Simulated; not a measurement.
# (Ta,Hf) mixing in the structure of Ta

The calculation used DFT PBEsol, scalar-relativistic, plane waves, PAW. (420 eV cutoff, 14×14×14 k-mesh, Gaussian smearing of 0.10 eV, no spin polarisation)

Reference structure (relaxed):

```yaml
crystal:
  lattice:
    - [3.27934, 0.00000, 0.00000]
    - [0.00000, 3.27934, 0.00000]
    - [-1.63967, -1.63967, 4.92951]
  atoms:
    - { symbol: Ta, position: [0.00000, 0.00000, 0.00000] }
    - { symbol: Ta, position: [0.33333, 0.33333, 0.66667] }
    - { symbol: Ta, position: [0.66667, 0.66667, 0.33333] }
```

Hf takes some of the 3 Ta sites (atoms counted from 1 in the order above); cell and atoms are relaxed within the symmetry of each ordered start. The mixing energy is per mixed site over the two end members in this structure and cell, which needn't be the stable phases, so a gain doesn't show that the mixture is stable. These are small ordered cells, not random alloys.

Spin–orbit coupling is left out, which can shift energies with elements as heavy as these.

Problem. Give the relaxed cell with Hf on sites 2 3.

Solution.
```yaml
crystal:
  lattice:
    - [3.42412, 0.00000, 0.00000]
    - [0.00000, 3.42412, 0.00000]
    - [-1.71206, -1.71206, 5.12676]
  atoms:
    - { symbol: Ta, position: [0.00000, 0.00000, 0.00000] }
    - { symbol: Hf, position: [0.34382, 0.34382, 0.68764] }
    - { symbol: Hf, position: [0.65618, 0.65618, 0.31236] }
```
Mixing energy 44.0 meV/site, space group I4/mmm (139).

Cost: 4 runs of about 7.2 core-minutes in all, on Intel Xeon Platinum 8375C (Ice Lake) (shared hosts).